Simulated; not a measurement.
# Pb on a Sn site in SnO2

Level of theory: PBE, no spin polarisation, scalar-relativistic; plane waves to 420 eV (PAW set soft_2), k-mesh 3×3×3.

The relaxed host crystal (Kohn–Sham gap 0.68 eV):

```xyz
6
Lattice="4.8272 0.0000 0.0000 0.0000 4.8272 0.0000 0.0000 0.0000 3.2382" Properties=species:S:1:pos:R:3 pbc="T T T"
Sn    2.4136    2.4136    1.6191
Sn    0.0000    0.0000    0.0000
O     0.9337    3.8935    1.6191
O     3.8935    0.9337    1.6191
O     1.4799    1.4799    0.0000
O     3.3473    3.3473    0.0000
```

Supercell of 24 atoms, rows of the matrix [[-1,1,0],[-1,-1,0],[1,0,2]] times the cell vectors; Pb on a Sn site at (0.500, 0.500, 0.500) in fractions of the cell above. Atoms are relaxed at the host's cell. The cell loses 1 of its 8 Sn, so this is a heavily doped crystal.

Distances from the Pb atom (Å), by shell of the perfect crystal:

| shell | perfect crystal | relaxed, charge 0 |
| --- | --- | --- |
| 6 O | 2.09 | 2.16 (2.14 to 2.17) |

| charge | gap of the cell on the mesh (eV) | carriers |
| --- | --- | --- |
| 0 | 0.48 | none in the bands |

On this mesh the host's own supercell has a gap of 0.68 eV.

Formation energy of the neutral defect: 2.74 eV, taking atoms from and to the elements' standard states (no corrections for gases), so it belongs to those chemical potentials alone.

Caveats: semilocal functionals make gaps too small, which shifts levels too; small supercell, so energies and levels can be off by tenths of an eV; the atoms kept the symmetry of the start, so a distorted state could lie lower.

Time and hardware: 4 of the runs behind this (inputs of 6 to 24 atoms) took 2.1 to 22 s of wall time each, on 8 threads of Arm Neoverse V1. For example: PBE single point (24 atoms), 2.1 s; PBE cell relaxation (6 atoms), 8.7 s; PBE relaxation (24 atoms), 22 s. This isn't a like-for-like benchmark. The machines were shared with other jobs. The program was a development build.
